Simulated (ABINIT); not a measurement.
# GeS2 (P4_2/nmc) in ABINIT: reference runs, part 2 of 2

ABINIT 10.8.3 (patched build). Earlier steps stand in the parts before.

### Step 3. Single point, PBE

The input, run.py:

```python
import json, os
import numpy as np
from ase.units import GPa
from ase.calculators.abinit import Abinit, AbinitProfile
from ase.io import read

atoms = read('GeS2.cif')

profile = AbinitProfile(command='abinit', pp_paths=[os.path.abspath('pseudos')])
params = dict(
    pps='pawxml', xc='PBE',
    ecut=598.6505,
    pawecutdg=1197.301,
    kptopt=1,
    ngkpt=[8, 8, 3],
    nshiftk=1,
    shiftk=[0.0, 0.0, 0.0],
    ixc=11,
    nband=32,
    occopt=3,
    tsmear=0.05,
    nstep=100,
    tolvrs=1e-09,
    prtwf=0,
    prtden=0,
)

atoms.calc = Abinit(profile=profile, directory='run', **params)
energy = atoms.get_potential_energy()
forces = atoms.get_forces()
stress = atoms.get_stress()
print(f'energy {energy:.6f} eV')
print('forces (eV/A)')
print(np.round(forces, 5))
print('stress (GPa, Voigt, tension positive)', np.round(stress / GPa, 4))
json.dump(dict(energy=energy, forces=forces.tolist(), stress=stress.tolist(), cell=atoms.cell.tolist(), frac=atoms.get_scaled_positions(wrap=False).tolist()), open('results.json', 'w'))
```

The input, GeS2.cif:

```cif
data_GeS2
_cell_length_a 3.48734955
_cell_length_b 3.48734955
_cell_length_c 11.38042621
_cell_angle_alpha 90.00000000
_cell_angle_beta 90.00000000
_cell_angle_gamma 90.00000000
_space_group_name_H-M_alt 'P1'
_space_group_name_Hall 'P 1'
_space_group_IT_number 1
loop_
_space_group_symop_operation_xyz
'x,y,z'
loop_
_atom_site_label
_atom_site_type_symbol
_atom_site_symmetry_multiplicity
_atom_site_Wyckoff_symbol
_atom_site_fract_x
_atom_site_fract_y
_atom_site_fract_z
_atom_site_occupancy
Ge1 Ge 1 a 0.5000000000 0.5000000000 0.0000000000 1
Ge2 Ge 1 a 0.0000000000 0.0000000000 0.5000000000 1
S1 S 1 a 0.5000000000 0.0000000000 0.1234563400 1
S2 S 1 a 0.5000000000 0.0000000000 0.6234563400 1
S3 S 1 a 0.0000000000 0.5000000000 0.3765436600 1
S4 S 1 a 0.0000000000 0.5000000000 0.8765436600 1
```

Potentials or basis: JTH PAW PBE v2.0.

Started as:

```sh
> python run.py
```

What it wrote:

```text
energy -6326.992472 eV
forces (eV/A)
[[ 0.      -0.      -0.     ]
 [-0.       0.       0.     ]
 [ 0.       0.       0.31916]
 [ 0.       0.       0.31916]
 [-0.       0.      -0.31916]
 [ 0.      -0.      -0.31916]]
stress (GPa, Voigt, tension positive) [-2.1176 -2.1176 -2.8878  0.      0.      0.    ]
```

abinit.in:

```text
ecut 598.6505 eV
ixc 11
kptopt 1
natom 6
nband 32
ngkpt
8 8 3
nshiftk 1
nsppol 1
nstep 100
occopt 3
pawecutdg 1197.301 eV
prtden 0
prtwf 0
shiftk
0.0 0.0 0.0
tolvrs 1e-09
tsmear 0.05 eV
#Definition of the unit cell
acell
1.00000000000000 1.00000000000000 1.00000000000000 Angstrom
rprim
3.48734955000000 0.00000000000000 0.00000000000000
0.00000000000000 3.48734955000000 0.00000000000000
0.00000000000000 0.00000000000000 11.38042621000000
chkprim 0 # Allow non-primitive cells
#Definition of the atom types
ntypat 2
znucl 16 32
#Enumerate different atomic species
typat
 2 2 1 1 1 1
pseudos "./pseudos/S.GGA_PBE-JTH.xml,
./pseudos/Ge.GGA_PBE-JTH.xml"
#Definition of the atoms
xcart
3.29506777728033 3.29506777728033 0.00000000000000
0.00000000000000 0.00000000000000 10.75294436609817
3.29506777728033 0.00000000000000 2.65503831132420
3.29506777728033 0.00000000000000 13.40798267742237
0.00000000000000 3.29506777728033 8.09790605477397
0.00000000000000 3.29506777728033 18.85085042087213
chkexit 1 # abinit.exit file in the running directory terminates after the current SCF
```

abinit.abo:

```text
.Version 10.8.3 of ABINIT
 Symmetries : space group P4_2/n m c (#137); Bravais tP (primitive tetrag.)
================================================================================
 Values of the parameters that define the memory need of the present run
     intxc =       0    ionmov =       0      iscf =      17    lmnmax =      18
[... 330 lines left out ...]
             xred      4.9999999999E-01  4.9999999999E-01 -9.3736129969E-12
                      -9.3734187079E-12 -9.3734187079E-12  4.9999999999E-01
                       4.9999999999E-01 -9.3734187079E-12  1.2345634000E-01
                       4.9999999999E-01 -9.3734187079E-12  6.2345634000E-01
                      -9.3734187079E-12  4.9999999999E-01  3.7654365999E-01
                      -9.3734187079E-12  4.9999999999E-01  8.7654365999E-01
 Calculation completed.
```

Wall time 2.3 min (1 thread of Intel Xeon 6975P-C (Granite Rapids), shared host); peak memory 0.26 GiB.

What came out:

```yaml
Free_energy: -6326.9923 eV
Pressure: 2.4 GPa
Largest_force: 0.319 eV/Å
Band_gap_on_the_k_mesh: 1.13 eV, indirect (least direct gap 1.37 eV)
Valence_electrons_inside_the_program's_atomic_spheres: Ge 12.40, 12.38; S 3.58
```

Forces on the atoms (eV/Å):
```
Ge   0.000  0.000  0.000
Ge   0.000  0.000  0.000
S    0.000  0.000  0.319
S    0.000  0.000  0.319
S    0.000  0.000 -0.319
S    0.000  0.000 -0.319
```

Caveat: an odd mesh through Γ misses points on the zone boundary, where band edges often lie; this functional lacks dispersion, which binds the layers, so the pressure and a relaxed spacing across them are unreliable.

### Step 4. Single point, PBE (atoms moved at random, drawn with an rms of 0.05 Å)

The input, run.abi:

```
# Pseudopotentials
pp_dirpath "./"
pseudos "Ge.GGA_PBE-JTH.xml, S.GGA_PBE-JTH.xml"

# Structure
acell 3*1.0 Angstrom
rprim
     3.4873495500     0.0000000000     0.0000000000
     0.0000000000     3.4873495500     0.0000000000
     0.0000000000     0.0000000000    11.3804262100
ntypat 2
znucl 32 16
natom 6
typat 1 1 2 2 2 2
xred
     0.4943740000     0.5018870000    -0.0016620000
    -0.0007480000    -0.0175760000     0.5030250000
     0.5026510000     0.0054020000     0.1259410000
     0.4976930000     0.0079300000     0.6262250000
    -0.0061800000     0.4964330000     0.3759530000
    -0.0052950000     0.5127610000     0.8779750000
chkprim 0
chksymtnons 0
tolsym 1.0e-6

# Plane-wave basis
ecut 22.0
pawecutdg 44.0

# k points
kptopt 1
ngkpt 8 8 3
nshiftk 1
shiftk 0.0 0.0 0.0

# Exchange and correlation
ixc 11

# Bands and occupations
nband 32
occopt 3
tsmear 0.05 eV

# SCF cycle
nstep 100
tolvrs 1.0e-9

# Output
iomode 3
prtwf 0
prteig 0
prtebands 0
enunit 2
prtvol 2
prtden 1
prtvha 1
prtvclmb 1
prtpot 1
```

Started as:

```sh
> abinit run.abi > log 2>&1
```

Run time: 8.4 min. Hardware: 1 thread of Intel Xeon 6975P-C (Granite Rapids), shared host; peak memory 0.52 GiB.

It converged, with:

- Free energy: -6326.9613 eV
- Pressure: 1.8 GPa
- Largest force: 1.051 eV/Å
- Band gap on the k mesh: 0.94 eV, indirect (least direct gap 1.22 eV)

Forces on the atoms (eV/Å):
```
Ge   0.034  0.093  1.046
Ge  -0.065  0.397 -0.504
S   -0.052 -0.070 -0.275
S    0.038 -0.073  0.313
S    0.029 -0.325  0.191
S    0.015 -0.022 -0.771
```

Stress tensor (GPa, compression positive):
```
 2.72  0.01 -0.07
 0.01  0.92  0.38
-0.07  0.38  1.78
```

Levels at points of the mesh, in eV from the valence-band top:
| k point | band 23 | band 24 | band 25 | band 26 | band 27 | band 28 | band 29 | band 30 |
| --- | --- | --- | --- | --- | --- | --- | --- | --- |
| (0.00, 0.00, 0.00) | -0.78 | -0.62 | -0.46 | -0.29 | 0.94 | 1.68 | 2.00 | 2.07 |
| (0.50, 0.00, 0.00) | -1.91 | -1.85 | -0.30 | -0.21 | 1.54 | 1.61 | 4.25 | 4.39 |
| (0.00, 0.50, 0.00) | -1.90 | -1.88 | -0.05 | 0.00 | 1.41 | 1.45 | 4.10 | 4.17 |
| (0.50, 0.50, 0.00) | -3.09 | -3.02 | -1.92 | -1.91 | 1.73 | 1.81 | 2.52 | 2.60 |

Caveat: an odd mesh through Γ misses points on the zone boundary, where band edges often lie; the atomic spheres overlap.
